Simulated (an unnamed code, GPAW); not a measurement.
## A script for CdBr$_{2}$ (PBE in single-zeta orbitals)

These are simulated results from GPAW 26.7.0, not measurements. The cell began as a measured structure and was relaxed with r2SCAN+rVV10 in plane waves (unnamed code). All runs are without spin polarisation.

Space group R-3m (No. 166), trigonal; a = 3.981 Å, c = 18.848 Å in the conventional setting, 28.75 Å³ an atom. Around Cd lie 6 Br at 2.78 Å; around Br lie 3 Cd at 2.78 Å.

The basis is minimal: single zeta, one radial function for each shell that the log's basis lists. It describes the filled bands fairly and the empty ones poorly.

Input script:

```python
import json
from ase import Atoms
from gpaw import GPAW, PW, FermiDirac

atoms = Atoms(['Cd', 'Br', 'Br'],
              cell=[[1.990541, 1.149239, 6.282794], [-1.990541, 1.149239, 6.282794], [0.0, -2.298479, 6.282794]],
              scaled_positions=[[-0.0, -0.0, 0.0], [0.250248, 0.250248, 0.250248], [0.749752, 0.749752, 0.749752]],
              pbc=True)
calc = GPAW(mode='lcao', basis='sz(dzp)', h=0.2, xc='PBE', kpts={'size': (6, 6, 6), 'gamma': True},
            occupations=FermiDirac(0.02), maxiter=100, legacy_gpaw=True, txt='gpaw.txt')
atoms.calc = calc
res = {'energy': atoms.get_potential_energy(force_consistent=True)}
res['electrons'] = calc.get_number_of_electrons()
res['k'] = calc.get_ibz_k_points().tolist()
res['levels'] = [calc.get_eigenvalues(kpt=i).tolist() for i in range(len(res['k']))]
points = [[0.0, 0.0, 0.0], [0.5, 0.5, 0.5], [0.811027, 0.188973, 0.5], [0.5, -0.188973, 0.188973], [0.5, 0.0, 0.0], [0.344486, -0.344486, 0.0], [0.655514, 0.0, 0.344486], [0.5, 0.0, 0.5], [0.0, 0.177083, -0.177083]]
bands = calc.fixed_density(kpts=points, symmetry='off', txt='bands.txt')
res['points'] = [bands.get_eigenvalues(kpt=i).tolist() for i in range(len(points))]
json.dump(res, open('results.json', 'w'))
print('free energy (eV):', round(res['energy'], 5))
```

Command: `python run.py`.

The log gpaw.txt, trimmed of paths, versions and times, then the last line on the terminal. An iter line gives the energy in eV and the logarithms of the changes of orbitals (plane waves alone) and density (c: converged):

```
___ ___ ___ _ _ _
 |   |   |_  | | | |

 | | | | | . | | | |

 |__ |  _|___|_____|  26.7.0
 |___|_|

Input parameters:
  basis: sz(dzp)
  h: 0.2
  kpts: {gamma: True,
         size: (6, 6, 6)}
  maxiter: 100
  mode: lcao
  occupations: {fixmagmom: False,
                name: fermi-dirac,
                width: 0.02}
  xc: PBE

System changes: positions, numbers, cell, pbc, initial_charges, initial_magmoms

Initialize ...

species:
  Cd:
    name:    Cadmium
    Z:       48.0
    valence: 12
    core:    36
    charge:  0.0  # [|e|]
    compensation charges:
      type: gauss
      rc: 0.38  # [Å]
      lmax: 2
    cutoffs:
      filter: 2.12  # [Å]
      core: 2.62  # [Å]
    projectors
    | kind |    occ | energy [eV] | rcut [Å] |

    |------|--------|-------------|----------|

    |   5s |  2.000 |      -5.655 |    1.191 |

    |   5p |  0.000 |      -1.186 |    1.228 |

    |   4d | 10.000 |     -11.739 |    1.164 |

    |    s |        |      21.556 |    1.191 |

    |    p |        |      26.026 |    1.228 |

    |    d |        |      15.473 |    1.164 |

    LCAO basis set for Cd:
      Name: sz(dzp)
      Number of radial functions: 3
      Number of spherical harmonics: 9
        l=0, rc=8.5781 Bohr: 5s-sz confined orbital
        l=1, rc=12.6406 Bohr: 5p-sz confined orbital
        l=2, rc=4.9062 Bohr: 4d-sz confined orbital
      Number of RI-basis functions 0

  Br:
    name:    Bromine
    Z:       35.0
    valence: 7
    core:    28
    charge:  0.0  # [|e|]
    compensation charges:
      type: gauss
      rc: 0.35  # [Å]
      lmax: 2
    cutoffs:
      filter: 1.98  # [Å]
      core: 2.38  # [Å]
    projectors
    | kind |    occ | energy [eV] | rcut [Å] |

    |------|--------|-------------|----------|

    |   4s |  2.000 |     -20.121 |    1.111 |

    |   4p |  5.000 |      -7.861 |    1.111 |

    |    s |        |       7.091 |    1.111 |

    |    p |        |      19.351 |    1.111 |

    |    d |        |       0.000 |    1.111 |

    LCAO basis set for Br:
      Name: sz(dzp)
      Number of radial functions: 2
      Number of spherical harmonics: 4
        l=0, rc=5.3594 Bohr: 4s-sz confined orbital
        l=1, rc=6.8125 Bohr: 4p-sz confined orbital
      Number of RI-basis functions 0

Reference energy: -293977.613795  # eV

Spin-paired calculation

Convergence criteria:
 Maximum [total energy] change in last 3 cyles: 0.0005 eV / valence electron
 Maximum integral of absolute [dens]ity change: 0.0001 electrons / valence electron
 Maximum integral of absolute [eigenst]ate change: 4e-08 eV^2 / valence electron
 Maximum number of scf [iter]ations: 100
 (Square brackets indicate name in SCF output, whereas a 'c' in
 the SCF output indicates the quantity has converged.)

Symmetries present (total): 4

  ( 1  0  0)  ( 0  1  0)  ( 0 -1  0)  (-1  0  0)
  ( 0  1  0)  ( 1  0  0)  (-1  0  0)  ( 0 -1  0)
  ( 0  0  1)  ( 0  0  1)  ( 0  0 -1)  ( 0  0 -1)

216 k-points: 6 x 6 x 6 Monkhorst-Pack grid + [1/12,1/12,1/12]
68 k-points in the irreducible part of the Brillouin zone
       k-points in crystal coordinates                weights
   0:     0.00000000    0.00000000    0.00000000          1/216
   1:     0.00000000    0.00000000    0.16666667          2/216
   2:     0.00000000    0.00000000    0.33333333          2/216
   3:     0.00000000    0.00000000    0.50000000          1/216
   4:     0.16666667   -0.16666667    0.00000000          2/216
   5:     0.16666667   -0.16666667    0.16666667          4/216
   6:     0.16666667   -0.16666667    0.33333333          4/216
   7:     0.16666667   -0.16666667    0.50000000          2/216
   8:     0.16666667    0.00000000   -0.33333333          4/216
   9:     0.16666667    0.00000000   -0.16666667          4/216
          ...
  67:     0.50000000    0.50000000    0.50000000          1/216

Wave functions: LCAO
  Diagonalizer: Serial LAPACK
  Atomic Correction: dense with blas
  Data-type: complex

Occupation numbers: Fermi-Dirac:
  width: 0.0200  # eV

Eigensolver
   LCAO using direct dense diagonalizer

Densities:
  Coarse grid: 16*16*16 grid
  Fine grid: 32*32*32 grid
  Total Charge: 0.000000

Density mixing:
  Method: separate
  Backend: msr1
  Linear mixing parameter: 0.05
  old densities: 10
  Width of damping distribution: 1.1
  Damping of long wavelength oscillations: 20

Hamiltonian:
  XC and Coulomb potentials evaluated on a 32*32*32 grid
  Using the PBE Exchange-Correlation functional
  Interpolation: tri-quintic (5. degree polynomial)
  Poisson solver: FastPoissonSolver using
    Stencil: 12*3+1=37 point O(h^6) finite-difference Laplacian
    FFT axes: [np.int64(0), np.int64(1), np.int64(2)]
    FST axes: []

XC parameters: PBE with 2 nearest neighbor stencil

Total number of cores used: 1

Number of atoms: 3
Number of atomic orbitals: 17
Number of bands in calculation: 17
Number of valence electrons: 26
Bands to converge: occupied
Positions:
   0 Cd     0.000000    0.000000    0.000000    ( 0.0000,  0.0000,  0.0000)
   1 Br     0.000000   -0.000000    4.716770    ( 0.0000,  0.0000,  0.0000)
   2 Br     0.000000   -0.000001   14.131612    ( 0.0000,  0.0000,  0.0000)

Unit cell:
           periodic     x           y           z      points  spacing
  1. axis:    yes    1.990541    1.149239    6.282794    16     0.2120
  2. axis:    yes   -1.990541    1.149239    6.282794    16     0.2120
  3. axis:    yes    0.000000   -2.298479    6.282794    16     0.2120

  Lengths:   6.690030   6.690030   6.690030
  Angles:   34.619628  34.619628  34.619629

Effective grid spacing dv^(1/3) = 0.2761

iter:   1    -3.755539        c
iter:   2    -3.695349        c -1.30
iter:   3    -3.393197        c -1.33
iter:   4    -3.386538        c -2.07
iter:   5    -3.385656c       c -2.48
iter:   6    -3.385624c       c -3.41
iter:   7    -3.385622c       c -3.98
iter:   8    -3.385622c       c -5.16c

Converged after 8 iterations.

Energy contributions relative to reference atoms: (reference = -293977.613795)

Kinetic:        +60.027218
Potential:      -53.757649
External:        +0.000000
XC:             -12.146112
Entropy (-ST):   +0.000000
Local:           +2.490921
SIC:             +0.000000
--------------------------
Free energy:     -3.385622
Extrapolated:    -3.385622

Showing only first 2 kpts
 Kpt  Band  Eigenvalues  Occupancy
  0    11      1.67519    2.00000
  0    12      1.78417    2.00000
  0    13      4.74524    0.00000
  0    14      7.84976    0.00000

  1    11      1.61830    2.00000
  1    12      1.77226    2.00000
  1    13      5.55223    0.00000
  1    14      8.75427    0.00000

Fermi level: 3.58059

Gap: 2.820 eV
Transition (v -> c):
  (s=0, k=9, n=12, [0.17, 0.00, -0.17]) -> (s=0, k=0, n=13, [0.00, 0.00, 0.00])
Direct/indirect transitions are different
Direct gap: 2.961 eV
Transition at: (s=0, k=0, n=12, [0.00, 0.00, 0.00])

free energy (eV): -3.38562
```

The gap in the log is over the mesh alone; results.json adds the listed points. PBE in single-zeta orbitals gives a gap of 2.82 eV. On the same cell, plane-wave PBE (unnamed code, 8×8×8 k points and the special points) gives a gap of 2.81 eV and r2SCAN a gap of 3.44 eV; on shared hosts these took about 6.3 and 16 core-seconds on the 3-atom cell. Semilocal gaps usually lie below measured ones.

The runs are scalar-relativistic, without spin-orbit coupling.
